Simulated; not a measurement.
# BaO$_{2}$: frozen-core PAW against all-electron methods

```xyz
3
Lattice="-1.9008 1.9008 3.3893 1.9008 -1.9008 3.3893 1.9008 1.9008 -3.3893" Properties=species:S:1:pos:R:3 pbc="T T T"
Ba    0.0000    0.0000    0.0000
O     0.0000    0.0000    2.6484
O     0.0000    0.0000    4.1302
```

Atom numbers follow the list: Ba1, O2, O3.

The cell is COD entry 2001842, as deposited and not checked against the literature; nothing was relaxed.

No spin–orbit coupling, which matters for the heavy atoms here.

Levels of theory: DFT, PBE, PAW with the program's default frozen-core files, scalar-relativistic; DFT, PBE, all-electron PAW with datasets made for the crystal, scalar-relativistic; DFT, PBE, all-electron LAPW, scalar-relativistic.

For PAW: a Γ-centred 10×10×10 k mesh, Fermi–Dirac smearing of 0.01 eV, cutoff 420 eV, no spin polarisation. The crystal-made all-electron datasets (AE datasets) take a cutoff of 860 eV at this cell. LAPW targets a basis error of 1 meV/atom. The runs share mesh, smearing and spin set-up. Plane-wave (PAW) pressures include the program's estimate of the Pulay term.

Stress and pressure are positive in compression.

Spin–orbit coupling is left out, which moves gradients at and beside heavy atoms by some per cent and at worst by a factor of two.

Levels count from the top of the valence band.

```
                             quantity     PAW  AE datasets    LAPW
                       pressure (GPa)    2.92         2.94    2.93
                      stress xx (GPa)    2.52         2.54    2.54
                      stress zz (GPa)    3.71         3.72    3.71
                force on O2, z (eV/Å)  -0.072       -0.078  -0.076
                        band gap (eV)   2.265        2.263   2.263
       highest filled level at X (eV)  -0.239       -0.238  -0.238
         lowest empty level at X (eV)   4.838        4.838   4.838
       highest filled level at P (eV)  -1.190       -1.190  -1.190
         lowest empty level at P (eV)   3.557        3.556   3.556
       highest filled level at Γ (eV)  -1.160       -1.162  -1.162
         lowest empty level at Γ (eV)   3.430        3.429   3.429
field gradient Vzz at Ba1 (10²¹ V/m²)   -2.04        -2.06       –
 field gradient Vzz at O2 (10²¹ V/m²)   28.41        28.15       –
```

PAW's pressure differs from the LAPW value by -0.02 GPa. Datasets made for the crystal and LAPW share parts of one code, so their agreement isn't an independent check.

Cost: 3 timed runs behind this (inputs of 3 atoms) took 21 s to 2.7 min of wall time each, on one thread (processor not recorded). The program was a development build.
